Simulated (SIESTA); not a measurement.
# ZrO2 under changes of volume

One of the cells (11.730 Å³/atom); the others are scaled copies at fixed shape and fractional positions:

```
Zr O
1.0
     5.14870    0.00000    0.00000
     0.00000    5.20230    0.00000
    -0.84776    0.00000    5.25516
Zr O
4 8
Direct
  0.27620 0.46030 0.70900
  0.72380 0.96030 0.79100
  0.72380 0.53970 0.29100
  0.27620 0.03970 0.20900
  0.06940 0.16850 0.84630
  0.93060 0.66850 0.65370
  0.93060 0.83150 0.15370
  0.06940 0.33150 0.34630
  0.44900 0.74410 0.97920
  0.55100 0.24410 0.52080
  0.55100 0.25590 0.02080
  0.44900 0.75590 0.47920
```

```yaml
Program: SIESTA 5.4.2
Functional: PBE
Potentials_or_basis: SG15 1.2 (PBE files) or PseudoDojo by element
Basis: DZP (energy shift 0.003 Ry; two zetas on semicore shells)
Grid_cutoff: 800 Ry
Energy_shift: 0.003 Ry
k_mesh: 4 × 4 × 4
Occupations: fermi-dirac, width 0.05 eV
Spin: no spin polarisation
```

| volume (Å³/atom) | energy over the lowest point (meV/atom) | pressure (GPa) | gap on the mesh (eV) | largest force (eV/Å) |
| --- | --- | --- | --- | --- |
| 11.026 | 101.03 | 28.8 | 3.67 | 0.742 |
| 11.261 | ? | ? | ? | ? |
| 11.495 | 36.20 | 16.0 | 3.52 | 0.440 |
| 11.730 | 16.74 | 10.6 | 3.45 | 0.309 |
| 11.965 | 4.87 | 5.6 | 3.39 | 0.207 |
| 12.199 | 0.00 | 1.2 | 3.32 | 0.163 |
| 12.434 | 1.21 | -2.8 | 3.25 | 0.181 |

Task: What does the run at 11.261 Å³/atom give?

Result: Energy over the lowest point 63.88 meV/atom; pressure 22.0 GPa; gap on the mesh 3.60 eV; largest force 0.581 eV/Å.

Worked out: A Birch-Murnaghan fit of order 3 (a polynomial in V^(-2/3)) to the other rows has its minimum at 12.27 Å³/atom with B0 = V·E''(V) = 216 GPa and B' = 4.2 at fixed shape and positions, which overstates the stiffness. It gives 63.91 meV/atom at 11.261 Å³/atom, against the run's 63.88, and -dE/dV = 22.0 GPa, against 22.0. A straight line through the other rows of the gap, of slope -3.46 eV per unit of ln V, gives 3.59 eV, against the run's 3.60.

Energies are extrapolated to zero smearing.

Caveats: the basis of atomic orbitals isn't converged, which shifts pressures, moduli and gaps.

A mesh can miss the band edges. Spin-orbit coupling on Zr is left out.

Time and hardware: 7 timed runs behind this (PBE single point; inputs of 12 atoms) needed 4.4 to 6.1 min of wall time each (median 4.7 min), on one thread of Intel Xeon Platinum 8259CL (Skylake/Cascade Lake). Launch command of the longest: `siesta ZrO2.fdf > ZrO2.out 2>&1`. The hosts were shared with other jobs.
